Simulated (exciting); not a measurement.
## AlP: single point with LDA

**What was measured.**

From a printed reference work, data compilation, for a bulk crystal of AlP at 4.2 K: band gap 2.505 eV (indirect).

The system is AlP.

```
CELL_PARAMETERS angstrom
0.00000 2.72550 2.72550
2.72550 0.00000 2.72550
2.72550 2.72550 0.00000
ATOMIC_POSITIONS crystal
P 0.75000 0.75000 0.75000
Al 0.00000 0.00000 0.00000
```

- Program: exciting sodium
- Task: single point
- Functional: LDA
- Potentials or basis: all-electron LAPW+lo, shipped species files, valence relativity iora*
- rgkmax: 7.5
- k mesh: 8 × 8 × 8
- Occupations: gaussian, width 0.02 eV
- Spin: no spin polarisation
- outputlevel: low
- gmaxvr (cutoff of density and potential): 14 1/bohr
- lmaxapw (and lmaxmat): 10
- lmaxvr: 8
- nempty: 10
- Valence relativity: iora*
- epsengy: 1e-05 Ha
- epspot: 1e-05 Ha
- maxscl: 60
- Muffin-tin radii: P 2.0, Al 2.0 bohr

| Item | Value |
| --- | --- |
| Band gap on the k mesh | 1.44 eV, indirect (least direct gap 3.14 eV) |

Levels at points of the mesh, in eV from the valence-band top:
```
           k point  band 4  band 5  band 6  band 7  band 8  band 9  band 10  band 11
(0.00, 0.00, 0.00)  -11.54    0.00    0.00    0.00    3.14    4.48     4.48     4.48
(0.50, 0.00, 0.00)   -9.83   -5.60   -0.77   -0.77    2.68    4.74     4.74     8.09
(0.50, 0.50, 0.00)   -9.16   -5.37   -2.13   -2.13    1.44    2.34    10.93    10.93
```

Run time: 48 s on 1 thread of Intel(R) Xeon(R) Platinum 8488C (Sapphire Rapids), on a shared host, peak memory 0.14 GiB.

A measured gap of AlP is 2.505 eV (indirect; 4.2 K; a printed reference work, data compilation); the calculated 1.44 eV misses it by -1.06 eV. The value is that of LDA on a finite k mesh, which can miss the band edges, without temperature or zero-point motion. Semilocal functionals fall short of measured gaps as a rule.
